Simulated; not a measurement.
input.yaml

```yaml
crystal:
  lattice:
    - [2.9164449602, 0.0, 0.0]
    - [-1.4582224801, 2.5257154243, 0.0]
    - [0.0, 0.0, 24.8839868243]
  atoms:
    - { symbol: C, position: [0.3333333333, 0.6666666667, 0.3013986486] }
    - { symbol: Mo, position: [0.0, 0.0, 0.3581418918] }
    - { symbol: C, position: [0.3333333333, 0.6666666667, 0.4148851351] }
    - { symbol: Mo, position: [0.0, 0.0, 0.4716283784] }
    - { symbol: C, position: [0.3333333333, 0.6666666667, 0.5283716216] }
    - { symbol: Mo, position: [0.0, 0.0, 0.5851148649] }
    - { symbol: C, position: [0.3333333333, 0.6666666667, 0.6418581082] }
    - { symbol: Mo, position: [0.0, 0.0, 0.6986013514] }
basis:
  ecutwfc: 420
kpoints:
  mp_grid: { grid: [12, 12, 1] }
hamiltonian:
  xc: pbe
scf:
  occupations: { method: fermi_dirac, width: 0.025 }
output:
  forces: true
  stress: true
  eigenvalues: true
efield:
  axis: 3
  dipole_correction: true
  ramp_width: 0.04
```

Run as
```bash
dft run input.yaml --threads 1 --pin off --max-ram 3072MiB --backend cpu --events-out ev --progress --plain --runs-dir out
```

Theory: DFT PBE, scalar-relativistic, plane waves, PAW.

Abridged output:

```
Pseudopotentials: kind: paw
Pseudopotential: C, paw, valence charge 4, recommended cutoff 420 eV (normal)
Pseudopotential: Mo, paw, valence charge 14, recommended cutoff 420 eV (normal)
Functional definition: PBE
Crystal: 8 atoms, lattice volume = 183.298 Å³
Basis set: ecut = 420 eV, 3551 PW (Γ), exchange–correlation on 40×40×360 points (8 copies of the dense FFT grid, shifted against one another)
Bands: 44, of which v1, the nominal top of the filled ones, is band 36 counted from 1 (35 counted from 0)
Symmetry: 6 space group operations
Space group: P3m1 (ITA 156), of the structure as read, at distance tolerance 5.7e-5 Å
k-points: 19 of 144 (time reversal used)
Initial density: superposition of atomic densities (neutral atoms: chi_scale 0, normalization atom), corrected by the library's trained network
Initial wavefunctions: pseudopotential atomic-orbital guess
Functional: x = pbe(κ = 0.804, μ = 0.21951497), c = pbe(β = 0.06672455)
SCF iter   1: F=—  HF=-20823.986802 eV  |F-HF|=—  |Δ(HF+E_count)|=         —  Δρ=1.73e-2  dr2=4.86e0  ethr=1.77e-3  p=0.111 e·Å  D=1.09e-1 V/Å  ΔV_dip=-2.71 eV  dr2_dipole=2.72e0  V_vac-E_F(+/−)=4.57/7.28 eV  ⟨swp⟩=9.4  Hψ=4382  notcnv=0  defer=1
efield: sawtooth ramp at fractional position 0.9800 (placed from the atoms, in the widest stretch of the axis that holds none; the zero of the levels goes with the place), width 0.0400; the density the first Hamiltonian is built on has a dipole p = 0.111 e·Å; the dipole correction subtracts the counter field D = 1.09e-1 V/Å, which shifts the + side's vacuum level by -2.71 eV against the − side's; the planar-averaged density in the ramp window peaks in size at 1.2e-4 e/Å³
SCF iter   2: F=—  HF=-20824.043606 eV  |F-HF|=—  |Δ(HF+E_count)|=   5.68e-2  Δρ=1.95e-2  dr2=2.63e0  ethr=1.77e-3  p=0.027 e·Å  D=2.63e-2 V/Å  ΔV_dip=-0.66 eV  dr2_dipole=7.78e-1  V_vac-E_F(+/−)=4.51/5.16 eV  ⟨swp⟩=2.8  Hψ=1276  notcnv=0  defer=38
SCF iter   3: F=—  HF=-20823.873885 eV  |F-HF|=—  |Δ(HF+E_count)|=   1.70e-1  Δρ=6.15e-3  dr2=2.59e-1  ethr=1.77e-3  p=0.057 e·Å  D=5.58e-2 V/Å  ΔV_dip=-1.39 eV  dr2_dipole=6.23e-2  V_vac-E_F(+/−)=4.61/6.00 eV  ⟨swp⟩=2.0  Hψ=954  notcnv=0  defer=38
SCF iter   4: F=—  HF=-20823.861682 eV  |F-HF|=—  |Δ(HF+E_count)|=   1.22e-2  Δρ=1.01e-3  dr2=5.23e-3  ethr=3.60e-4  p=0.065 e·Å  D=6.42e-2 V/Å  ΔV_dip=-1.60 eV  dr2_dipole=1.79e-5  V_vac-E_F(+/−)=4.71/6.31 eV  ⟨swp⟩=2.3  Hψ=1121  notcnv=0  defer=39
SCF iter   5: F=—  HF=-20823.861747 eV  |F-HF|=—  |Δ(HF+E_count)|=   6.58e-5  Δρ=5.19e-4  dr2=1.28e-3  ethr=7.27e-6  p=0.066 e·Å  D=6.53e-2 V/Å  ΔV_dip=-1.63 eV  dr2_dipole=6.23e-5  V_vac-E_F(+/−)=4.67/6.30 eV  ⟨swp⟩=2.5  Hψ=1272  notcnv=0  defer=41
SCF iter   6: F=—  HF=-20823.861622 eV  |F-HF|=—  |Δ(HF+E_count)|=   1.26e-4  Δρ=2.86e-4  dr2=3.38e-4  ethr=1.78e-6  p=0.066 e·Å  D=6.50e-2 V/Å  ΔV_dip=-1.62 eV  dr2_dipole=8.49e-5  V_vac-E_F(+/−)=4.67/6.29 eV  ⟨swp⟩=2.6  Hψ=1245  notcnv=0  defer=41
SCF iter   7: F=—  HF=-20823.861584 eV  |F-HF|=—  |Δ(HF+E_count)|=   3.78e-5  Δρ=7.67e-5  dr2=3.42e-5  ethr=4.70e-7  p=0.066 e·Å  D=6.50e-2 V/Å  ΔV_dip=-1.62 eV  dr2_dipole=1.34e-5  V_vac-E_F(+/−)=4.67/6.29 eV  ⟨swp⟩=2.3  Hψ=1175  notcnv=0  defer=41
SCF iter   8: F=—  HF=-20823.861665 eV  |F-HF|=—  |Δ(HF+E_count)|=   8.07e-5  Δρ=3.05e-5  dr2=2.38e-6  ethr=4.74e-8  p=0.066 e·Å  D=6.51e-2 V/Å  ΔV_dip=-1.62 eV  dr2_dipole=4.35e-7  V_vac-E_F(+/−)=4.67/6.29 eV  ⟨swp⟩=2.0  Hψ=1064  notcnv=0  defer=41
SCF iter   9: F=-20823.861666 eV  HF=-20823.861666 eV  |F-HF|=8.81e-8  |Δ(HF+E_count)|=   7.85e-7  Δρ=5.73e-6  dr2=5.91e-8  ethr=1.39e-10  p=0.066 e·Å  D=6.51e-2 V/Å  ΔV_dip=-1.62 eV  dr2_dipole=1.13e-9  V_vac-E_F(+/−)=4.67/6.29 eV  ⟨swp⟩=13.2  Hψ=4941  notcnv=0
SCF 1 converged in 9 iterations: F = -20823.861666 eV  dr2 = 5.91e-8
SCF converged after 9 iterations
Free energy (F): -20823.861666 eV
Harris-Foulkes:  -20823.861666 eV  (|F-HF|=8.81e-8)
Internal energy: -20823.852749 eV  (E = F + TS)
E sigma→0 (E₀):  -20823.857208 eV
Entropy (-TS):   -0.008916 eV (-1.115 meV/atom)
Fermi energy:    5.714271 eV
Dipole field:    D = 0.065020 V/Å  (p = 0.065863 e·Å, saw-weighted, corrected)
Work function:   Φ+ = 4.6750 eV   Φ− = 6.2930 eV
Levels:          The Fermi level and band energies are counted from a zero that moves with the ramp; work functions are not
--- Per-component energies (eV) ---
  E_band       = -1093.319495
  E_kinetic    = 2105.219114
  E_local      = -83229.121491  (includes V_loc(G=0)·N_el)
  E_nonlocal   = 673.565328
  E_hartree    = 40552.787621
  E_xc         = -923.403306
  E_vxc        = -1150.716673  (∫ρ·V_xc dr)
  E_paw        = -13197.137186  (= ΣΔE_a)
  E_vpaw       = -595.968852  (= ΣTr[D̂ρ^β])
  E_aug_tail   = 0.000208  (compensation charges beyond the density's cutoff)
  E_efield     = 0.002141  (sawtooth field / dipole correction)
  E_vefield    = -1.831884  (∫n·V_field dr)
  E_ewald      = 33194.234823
  E_smearing   = -0.008916  (= −TS)
--- Forces (eV/Å), atoms counted from 1 ---
  atom   1  C      0.00000000     0.00000000     4.24817462
  atom   2  Mo     0.00000000     0.00000000    -5.09578641
  atom   3  C      0.00000000     0.00000000     0.98575762
  atom   4  Mo     0.00000000     0.00000000    -0.51623539
  atom   5  C      0.00000000     0.00000000     0.28867820
  atom   6  Mo     0.00000000     0.00000000     0.15116249
  atom   7  C      0.00000000     0.00000000     1.01377032
  atom   8  Mo     0.00000000     0.00000000    -1.07536164
--- Stress (GPa, compression-positive) ---
       -2.770413       0.000000       0.000000
        0.000000      -2.770413       0.000000
        0.000000       0.000000      -5.192839
  P = ⅓ Tr σ = -3.5779 GPa (-35.779 kbar)
--- Band table (eV; the first three rows and the last of 19) ---
  k-point 0: bands = ["-55.4459", "-55.3274", "-55.2058", "-55.0260", "-29.8887", "-29.5491", "-29.3419", "-29.1169", "-29.1169", "-29.0353", "-28.9241", "-28.9241", "-28.8865", "-28.8865", "-28.7210", "-28.7210", "-7.2204", "-6.4196", "-5.2781", "-4.0030", "-0.8886", "0.4332", "1.5762", "1.9077", "2.6489", "2.6489", "3.0747", "3.0747", "3.5139", "3.5139", "4.5052", "4.5052", "5.0541", "5.1487", "5.1487", "5.7638", "5.7638", "6.1450", "6.4690", "6.8471", "6.8471", "7.3430", "7.7628", "7.7628"]
  k-point 1: bands = ["-55.4386", "-55.3205", "-55.1986", "-55.0187", "-29.8771", "-29.5391", "-29.3330", "-29.1747", "-29.1299", "-29.0265", "-28.9773", "-28.9438", "-28.9362", "-28.8993", "-28.7786", "-28.7338", "-7.0738", "-6.3021", "-5.2199", "-3.9899", "-0.7271", "0.5417", "1.6782", "1.9621", "2.4557", "2.7851", "2.8167", "3.1474", "3.3100", "3.4347", "4.2854", "4.5444", "4.8080", "4.9943", "5.2949", "5.3378", "5.5912", "5.7667", "6.3947", "6.7783", "6.8537", "7.7046", "8.0482", "8.3676"]
  k-point 2: bands = ["-55.4186", "-55.3016", "-55.1786", "-54.9987", "-29.8453", "-29.5122", "-29.3304", "-29.3086", "-29.1650", "-29.1210", "-29.0986", "-29.0022", "-28.9693", "-28.9342", "-28.9334", "-28.7688", "-6.6657", "-5.9856", "-5.0896", "-3.9402", "-0.3219", "0.7660", "1.5448", "1.7632", "2.3886", "2.5770", "2.8827", "3.0381", "3.1670", "3.3452", "3.8343", "4.3070", "4.4562", "4.6465", "4.6858", "5.0305", "5.7823", "5.9910", "6.4956", "6.6821", "6.9435", "7.5616", "8.8606", "8.9643"]
  k-point 18: bands = ["-55.3220", "-55.2104", "-55.0822", "-54.9019", "-29.7257", "-29.6894", "-29.6625", "-29.4922", "-29.4735", "-29.4444", "-29.4276", "-29.3773", "-29.3262", "-29.2625", "-29.1873", "-28.8832", "-4.8077", "-4.5218", "-4.2549", "-2.9140", "-0.8147", "-0.0261", "0.6398", "0.9125", "1.0177", "1.4251", "1.8393", "2.1206", "2.6452", "3.4163", "4.6246", "4.7643", "4.9534", "4.9735", "5.0244", "5.1789", "5.5579", "7.0653", "7.5038", "7.9316", "8.4280", "8.9097", "8.9805", "9.0737"]
```

Self-consistency was reached.

Wall time of the runs: PBE single point (8 atoms), 16 s; PBE cell relaxation (2 atoms), 55 s. They ran on one thread (processor not recorded). The times give a sense of scale, and aren't a controlled comparison. The program was a development build.
